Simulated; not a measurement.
LiPb:

```
Pb Li
1.0
     2.49350    1.43962    2.06267
    -2.49350    1.43962    2.06267
     0.00000   -2.87925    2.06267
Pb Li
1 1
Cartesian
  0.0000 0.0000 0.0000
  0.0000 0.0000 3.0940
```

* Program: an electronic-structure code
* Task: single point
* Functional: PBE
* Potentials or basis: all-electron LAPW, scalar-relativistic
* Cutoff: 149 eV (chosen from the basis error)
* Basis error allowed: 0.001 eV/atom
* k mesh: 8 × 8 × 8
* Occupations: fermi-dirac, width 0.05 eV
* Spin: no spin polarisation

On this cell: pressure 1.0 GPa; largest force under 0.003 eV/Å; band gap on the k mesh none (metal or under the smearing width).

The same run follows on a disturbed copy (atoms moved at random, drawn with an rms of 0.05 Å):

```
Pb Li
1.0
     2.49350    1.43962    2.06267
    -2.49350    1.43962    2.06267
     0.00000   -2.87925    2.06267
Pb Li
1 1
Direct
  0.99630 0.99446 0.99675
  0.49442 0.50779 0.50616
```

What changes?

The energy (extrapolated to zero smearing) moves by +1.3 meV/atom; pressure 1.0 GPa; largest force 0.088 eV/Å; band gap on the k mesh none (metal or under the smearing width).

Forces in eV/Å, atoms in the order of the input:
```
Pb  -0.060 -0.017  0.061
Li   0.060  0.017 -0.061
```

Stress tensor (GPa, compression positive):
```
 1.06  0.03  0.00
 0.03  1.04 -0.01
 0.00 -0.01  0.82
```

Run times: of two timed runs behind this (PBE single point; inputs of 2 atoms), the shorter took 9.6 s of wall time and the longer 58 s, on one thread of Arm Neoverse V2. Launch command: `dft run input.yaml --threads 1 --pin off --max-ram 3072MiB --backend cpu --events-out ev --progress --plain --runs-dir out`. The hosts were shared, and the program was a development build.
